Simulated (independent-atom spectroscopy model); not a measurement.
Data sheet for CsGdCdTe₃ from an independent-atom model

Density 5.829 g/cm³ (from a cell in the Crystallography Open Database); formula mass 785 g/mol; mass fractions Cs 16.9 %, Gd 20.0 %, Cd 14.3 %, Te 48.7 %.

**Electron-excited X-ray lines.** Simulated for a thin foil from relativistic binary-encounter-Bethe cross sections with tabulated yields, Coster-Kronig feeding and branching; no absorption or detector response. Only a fixed set of main lines is modelled (Kα, Kβ; from Sc Lℓ, Lη, Lα, Lβ1-4,6,15, Lγ1-3; from Gd Mα and Mβ, which are rough), and Siegbahn partners within 80 eV are merged at their weighted mean. Lines under 0.5 % are left out.

Conditions: 100 keV beam, spectrum up to 20 keV.

```tsv
energy (keV)	assignment	relative intensity
1.185	Gd Mα1,2	21.2
1.217	Gd Mβ	8.5
2.767	Cd Lℓ	1.4
3.133	Cd Lα1,2	37.6
3.317	Cd Lβ1	14.5
3.335	Te Lℓ	3.8
3.389	Cd Lβ3,4	3.7
3.528	Cd Lβ2,15	3.8
3.606	Te Lη	1.3
3.718	Cd Lγ1	1.5
3.768	Te Lα1,2	100.0
3.795	Cs Lℓ	1.3
3.951	Cd Lγ2,3	0.68
4.029	Te Lβ1	44.9
4.101	Te Lβ3,4	18.3
4.173	Te Lβ6	0.79
4.285	Cs Lα1,2	33.1
4.302	Te Lβ2,15	13.3
4.572	Te Lγ1	6.1
4.620	Cs Lβ1	14.7
4.690	Cs Lβ3,4	5.8
4.829	Te Lγ2,3	3.8
4.935	Cs Lβ2,15	5.0
5.281	Cs Lγ1	2.3
5.362	Gd Lℓ	1.4
5.549	Cs Lγ2,3	1.3
6.054	Gd Lα1,2	32.7
6.687	Gd Lβ4	2.8
6.713	Gd Lβ1	14.5
6.832	Gd Lβ3	4.0
7.102	Gd Lβ2,15	5.6
7.790	Gd Lγ1	2.5
8.098	Gd Lγ2,3	1.6
```

**X-ray optical constants.** Calculated from Henke scattering factors for independent atoms, n = 1 − δ + iβ; rough below about 100 eV and near edges. The attenuation length counts photoabsorption alone, and no critical angle is given where β exceeds 0.3 δ.

```csv
hν (eV),δ,β,attenuation length (μm),critical angle (°)
59.2,8.418e-03,4.387e-02,0.0380,–
183,1.125e-02,2.851e-03,0.189,8.59
392.4,2.178e-03,9.350e-04,0.269,–
523,9.984e-04,7.432e-04,0.254,–
929.7,7.197e-04,4.994e-04,0.213,–
1486.7,3.687e-04,1.572e-04,0.422,–
2293.2,1.699e-04,3.952e-05,1.09,1.06
6930.3,1.980e-05,3.003e-06,4.74,0.361
12398.4,6.471e-06,4.709e-07,16.9,0.206
13800,5.218e-06,3.161e-07,22.6,0.185
```

The total electron density is 1.44 per Å³.

**Electron mean free paths.** Calculated: TPP-2M for λ, Dirac partial waves of free atoms for elastic scattering, and the effective attenuation length L = λ(1 − 0.738 ω), ω being the single-scattering albedo. The TPP-2M gap parameter is set to 0, which shortens the paths if the solid is an insulator. Both formulas are extrapolated above 2 keV.

TPP-2M valence count per formula unit: 40; free-electron plasmon energy 15.7 eV.

| energy (eV) | inelastic λ (nm) | elastic (nm) | transport (nm) | albedo | attenuation length (nm) |
| --- | --- | --- | --- | --- | --- |
| 186 | 0.710 | 0.632 | 1.97 | 0.265 | 0.571 |
| 200 | 0.739 | 0.640 | 2.02 | 0.268 | 0.593 |
| 1000 | 2.21 | 1.27 | 6.25 | 0.261 | 1.78 |
| 1200 | 2.54 | 1.39 | 7.70 | 0.248 | 2.07 |
| 2000 | 3.79 | 1.80 | 14.2 | 0.211 | 3.20 |
| 4400 | 7.20 | 2.78 | 41.2 | 0.149 | 6.41 |
| 8000 | 11.9 | 3.98 | 98.3 | 0.108 | 10.9 |
| 10000 | 14.3 | 4.55 | 136 | 0.095 | 13.3 |
